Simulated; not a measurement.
input.yaml

```yaml
crystal:
  lattice:
    - [-3.32517715, 4.70487966, 3.33476985]
    - [3.32517715, -4.70487966, 3.33476985]
    - [3.32517715, 4.70487966, -3.33476985]
  atoms:
    - { symbol: Ca, position: [0.71607169, 0.46607169, 0.25] }
    - { symbol: Ca, position: [0.28392831, 0.53392831, 0.75] }
    - { symbol: Ca, position: [0.76731695, 0.0, 0.26731695] }
    - { symbol: Ca, position: [0.23268305, 0.5, 0.23268305] }
    - { symbol: Ca, position: [0.23268305, 0.0, 0.73268305] }
    - { symbol: Ca, position: [0.76731695, 0.5, 0.76731695] }
    - { symbol: Si, position: [0.75113949, 0.00113949, 0.75] }
    - { symbol: Si, position: [0.24886051, 0.99886051, 0.25] }
    - { symbol: O, position: [0.0, 0.5, 0.5] }
    - { symbol: O, position: [0.5, 0.5, 0.0] }
basis:
  ecutwfc: 420
kpoints:
  mp_grid: { grid: [4, 4, 4] }
hamiltonian:
  xc: pbe
scf:
  occupations: { method: gaussian, width: 0.1 }
output:
  forces: true
  stress: true
  eigenvalues: true
```

Launched with
```bash
dft run input.yaml --threads 2 --pin off --max-ram 5120MiB --backend cpu --events-out ev --progress --plain --runs-dir out
```

All numbers below come from DFT PBE, scalar-relativistic, plane waves, PAW.

Part of what the program printed, abridged:

```
Pseudopotentials: kind: paw
Pseudopotential: Ca, paw, valence charge 10, recommended cutoff 420 eV (normal)
Pseudopotential: Si, paw, valence charge 4, recommended cutoff 420 eV (normal)
Pseudopotential: O, paw, valence charge 6, recommended cutoff 420 eV (normal)
Functional definition: PBE
Crystal: 10 atoms, lattice volume = 208.684 Å³
Basis set: ecut = 420 eV, 4031 PW (Γ), exchange–correlation on 90×90×90 points (8 copies of the dense FFT grid, shifted against one another)
Bands: 50, of which v1, the nominal top of the filled ones, is band 40 counted from 1 (39 counted from 0)
Symmetry: 8 space group operations
Space group: Imma (ITA 74), of the structure as read, at distance tolerance 5.9e-5 Å
k-points: 18 of 64
Initial density: superposition of atomic densities (neutral atoms: chi_scale 0, normalization atom), corrected by the library's trained network
Initial wavefunctions: pseudopotential atomic-orbital guess
Functional: x = pbe(κ = 0.804, μ = 0.21951497), c = pbe(β = 0.06672455)
SCF iter   1: F=—  HF=-13317.442715 eV  |F-HF|=—  |Δ(HF+E_count)|=         —  Δρ=8.76e-4  dr2=1.65e-3  ethr=1.77e-3  ⟨swp⟩=12.7  Hψ=4738  notcnv=0
SCF iter   2: F=—  HF=-13317.446706 eV  |F-HF|=—  |Δ(HF+E_count)|=   3.99e-3  Δρ=5.85e-4  dr2=9.56e-4  ethr=2.06e-6  ⟨swp⟩=2.7  Hψ=1905  notcnv=0
SCF iter   3: F=—  HF=-13317.446975 eV  |F-HF|=—  |Δ(HF+E_count)|=   2.69e-4  Δρ=3.87e-4  dr2=2.73e-4  ethr=1.19e-6  ⟨swp⟩=2.0  Hψ=1121  notcnv=0
SCF iter   4: F=—  HF=-13317.446944 eV  |F-HF|=—  |Δ(HF+E_count)|=   3.05e-5  Δρ=1.73e-4  dr2=8.77e-5  ethr=3.41e-7  ⟨swp⟩=2.0  Hψ=1098  notcnv=0
SCF iter   5: F=—  HF=-13317.446703 eV  |F-HF|=—  |Δ(HF+E_count)|=   2.42e-4  Δρ=6.22e-5  dr2=1.64e-5  ethr=1.10e-7  ⟨swp⟩=2.0  Hψ=1085  notcnv=0
SCF iter   6: F=—  HF=-13317.446700 eV  |F-HF|=—  |Δ(HF+E_count)|=   2.60e-6  Δρ=2.01e-5  dr2=1.97e-6  ethr=2.05e-8  ⟨swp⟩=2.0  Hψ=1023  notcnv=0
SCF iter   7: F=-13317.446700 eV  HF=-13317.446700 eV  |F-HF|=2.87e-8  |Δ(HF+E_count)|=   4.06e-7  Δρ=4.43e-6  dr2=6.01e-8  ethr=1.25e-10  ⟨swp⟩=8.7  Hψ=4222  notcnv=0
SCF 1 converged in 7 iterations: F = -13317.446700 eV  dr2 = 6.01e-8
SCF converged after 7 iterations
Free energy (F): -13317.446700 eV
Harris-Foulkes:  -13317.446700 eV  (|F-HF|=2.87e-8)
Internal energy: -13317.443042 eV  (E = F + TS)
E sigma→0 (E₀):  -13317.444871 eV
Entropy (-TS):   -0.003658 eV (-0.366 meV/atom)
Fermi energy:    8.493623 eV
--- Per-component energies (eV) ---
  E_band       = -792.305017
  E_kinetic    = 2105.278217
  E_local      = -5524.033740  (includes V_loc(G=0)·N_el)
  E_nonlocal   = 528.484537
  E_hartree    = 1938.255832
  E_xc         = -1086.100170
  E_vxc        = -1315.376303  (∫ρ·V_xc dr)
  E_paw        = -6491.416242  (= ΣΔE_a)
  E_vpaw       = -463.177399  (= ΣTr[D̂ρ^β])
  E_aug_tail   = 0.004847  (compensation charges beyond the density's cutoff)
  E_ewald      = -4787.916323
  E_smearing   = -0.003658  (= −TS)
--- Forces (eV/Å), atoms counted from 1 ---
  atom   1  Ca     0.00000000     0.00000000    -0.02898763
  atom   2  Ca     0.00000000     0.00000000     0.02898763
  atom   3  Ca     0.00000000     0.01508850     0.00000000
  atom   4  Ca     0.00000000    -0.01508850     0.00000000
  atom   5  Ca     0.00000000    -0.01508850     0.00000000
  atom   6  Ca     0.00000000     0.01508850     0.00000000
  atom   7  Si     0.00000000     0.00000000    -0.01123635
  atom   8  Si     0.00000000     0.00000000     0.01123635
  atom   9  O      0.00000000     0.00000000     0.00000000
  atom  10  O      0.00000000     0.00000000     0.00000000
--- Stress (GPa, compression-positive) ---
        0.458040       0.000000       0.000000
        0.000000       0.419870       0.000000
        0.000000       0.000000       0.441980
  P = ⅓ Tr σ = 0.4400 GPa (4.400 kbar)
--- Band table (eV; the first three rows and the last of 18) ---
  k-point 0: bands = ["-32.7312", "-32.6585", "-32.6554", "-32.6491", "-32.6216", "-32.6167", "-14.7494", "-13.9992", "-13.9852", "-13.9802", "-13.9155", "-13.9140", "-13.9100", "-13.6793", "-13.6744", "-13.6653", "-13.5447", "-13.5369", "-13.5346", "-13.5321", "-13.5317", "-13.5316", "-13.5271", "-13.5263", "-10.4925", "-9.3197", "1.1242", "2.0148", "3.0383", "3.0562", "3.0606", "4.3407", "4.3484", "4.3572", "7.0367", "7.0402", "7.0477", "8.4254", "8.4438", "8.4570", "8.5199", "8.5199", "9.3309", "9.3511", "9.3865", "9.6021", "9.6057", "9.6191", "10.4988", "11.4126"]
  k-point 1: bands = ["-32.7199", "-32.6653", "-32.6531", "-32.6457", "-32.6270", "-32.6217", "-14.6332", "-14.0653", "-13.9400", "-13.9323", "-13.8903", "-13.8815", "-13.8780", "-13.7009", "-13.6893", "-13.6631", "-13.6572", "-13.5934", "-13.5882", "-13.5579", "-13.5420", "-13.5377", "-13.5349", "-13.5319", "-10.2856", "-9.4679", "1.3149", "1.9895", "3.2184", "3.2227", "3.2328", "4.1366", "4.1460", "4.1965", "6.6987", "6.9754", "6.9813", "7.3013", "7.5626", "7.5768", "9.2971", "9.3338", "9.8372", "9.9648", "9.9824", "9.9935", "10.0484", "10.0735", "11.2087", "11.2676"]
  k-point 2: bands = ["-32.6926", "-32.6926", "-32.6401", "-32.6401", "-32.6339", "-32.6339", "-14.3403", "-14.3403", "-13.8507", "-13.8507", "-13.8252", "-13.8252", "-13.8174", "-13.8174", "-13.7255", "-13.7255", "-13.6998", "-13.6998", "-13.6075", "-13.6075", "-13.5422", "-13.5422", "-13.5373", "-13.5373", "-9.8498", "-9.8498", "1.7268", "1.7268", "3.6662", "3.6662", "3.6696", "3.6696", "3.7279", "3.7279", "6.5175", "6.5175", "7.0670", "7.0670", "7.0776", "7.0776", "9.8956", "9.8956", "9.9662", "9.9662", "10.7449", "10.7449", "10.8701", "10.8701", "11.0901", "11.0901"]
  k-point 17: bands = ["-32.6962", "-32.6592", "-32.6560", "-32.6505", "-32.6503", "-32.6210", "-14.4231", "-14.0223", "-13.9208", "-13.9193", "-13.8965", "-13.7820", "-13.7667", "-13.7268", "-13.7235", "-13.7109", "-13.7083", "-13.7069", "-13.7065", "-13.6853", "-13.5832", "-13.5759", "-13.5340", "-13.5276", "-10.0281", "-9.6387", "1.6348", "2.0343", "3.1197", "3.1475", "3.5095", "4.0843", "4.2268", "4.2375", "5.4682", "6.3693", "6.3860", "7.5282", "7.5985", "7.6127", "9.6476", "9.8553", "10.1217", "10.4530", "10.5575", "10.7395", "11.0372", "11.1881", "11.2964", "11.3585"]
```

The calculation finished and met its thresholds.

Time: 6.3 s on 2 threads of Arm Neoverse V1, with other jobs on the host, peak memory 0.53 GiB.

The k mesh is coarse.